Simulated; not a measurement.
**TiGe2: ⁴⁷Ti nuclear quadrupole resonance**

Cell: a COD entry, its atoms then relaxed with PBE in this cell.

Space group Fddd:1 (No. 70); a = 5.0300, b = 8.5940, c = 8.8640 Å.

| site | Wyckoff | site symmetry | x | y | z |
| --- | --- | --- | --- | --- | --- |
| Ti | 8a | 222 | 0.0000 | 0.0000 | 0.0000 |
| Ge | 16g | ..2 | 0.5000 | 0.5000 | 0.6700 |

One atom of each set is listed; the run and its k-mesh use a cell of 6 atoms with edges of 6.17, 5.10, 4.98 Å.

Computed with an electronic-structure code: DFT, PBE, plane waves and PAW, scalar-relativistic, 420 eV cutoff, Γ-centred 12×12×12 k-points, Fermi–Dirac smearing 0.05 eV.

⁴⁷Ti: I = 5/2, Q = 302.0 mb (year-2017 value). Static lattice, zero field.

(1) At which frequencies do the ⁴⁷Ti NQR lines lie?

(2) And for ⁴⁹Ti (I = 7/2, Q = 247.0 mb) on Ti?

## Answers

(1) For I = 5/2 and η = 0 the lines are 3|C_Q|/20 and twice that; η pulls their ratio below 2.

```json
{"site": "Ti", "atoms": "2", "V_zz (10²¹ V/m²)": "-3.33", "C_Q (MHz)": "-24.3", "η": "0.66", "line frequencies (MHz)": "5.08, 6.79"}
```

(2) C_Q scales with Q to -19.9 MHz, with lines at 2.58, 2.82, 4.06, 5.40 MHz.

At this cell the PBE pressure is 2.9 GPa (principal stresses up to 8 GPa in size), so it isn't the equilibrium cell of PBE. With no gap above 0.1 eV, as in a metal, the gradients converge slowly in k; expect changes of a tenth or more on a denser mesh.

The run behind this (6 atoms in its input) took 2.2 min of wall time on one thread of Intel Xeon Platinum 8488C (Sapphire Rapids), with a peak memory of 1.4 GiB. Launch command: `dft run input.yaml --threads 1 --pin off --max-ram 3072MiB --backend cpu --events-out ev --progress --plain --runs-dir out`. The host was shared, so the time is rough. The program was a development build.
